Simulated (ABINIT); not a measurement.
The system is ZnAg.

```
Ag Zn
1.0
     3.15600    0.00000    0.00000
     0.00000    3.15600    0.00000
     0.00000    0.00000    3.15600
Ag Zn
1 1
Direct
  0.00000 0.00000 0.00000
  0.50000 0.50000 0.50000
```

- Program: ABINIT 10.8.3 (patched build)
- Task: relaxation of cell and atoms
- Functional: PBEsol
- Potentials or basis: PseudoDojo NC SR PBEsol v0.4.1 standard
- Cutoff: 1143 eV
- k mesh: 6 × 6 × 6
- Occupations: fermi-dirac, width 0.05 eV
- Spin: no spin polarisation

At the start: pressure -3.4 GPa; volume 15.72 Å³/atom.

**Question.** Where does the relaxation end?

**Answer.** Over 5 steps the energy falls by 5.6 meV/atom and the volume is 15.21 Å³/atom (-3.3 %); space group Pm-3m (No. 221, to 0.05 Å).

The path:
| step | energy change (eV) | largest force (eV/Å) | pressure (GPa) | volume (Å³) |
| --- | --- | --- | --- | --- |
| 1 | 0.0000 | 0.0000 | -3.38 | 31.43 |
| 2 | -0.0058 | 0.0000 | -2.39 | 31.11 |
| 3 | -0.0111 | 0.0000 | 0.17 | 30.37 |
| 4 | -0.0112 | 0.0000 | -0.01 | 30.41 |
| 5 | -0.0112 | 0.0000 | 0.00 | 30.41 |

Final structure:
```
Ag Zn
1.0
     3.12138    0.00000    0.00000
     0.00000    3.12138    0.00000
     0.00000    0.00000    3.12138
Ag Zn
1 1
Direct
  0.00000 0.00000 0.00000
  0.50000 0.50000 0.50000
```

Run time: the PBEsol cell relaxation behind this (2 atoms in its input) took 2.3 min on one thread of Intel Xeon 6975P-C (Granite Rapids). Launch command: `abinit run.abi > log 2>&1`. The host was shared, so the time is rough.
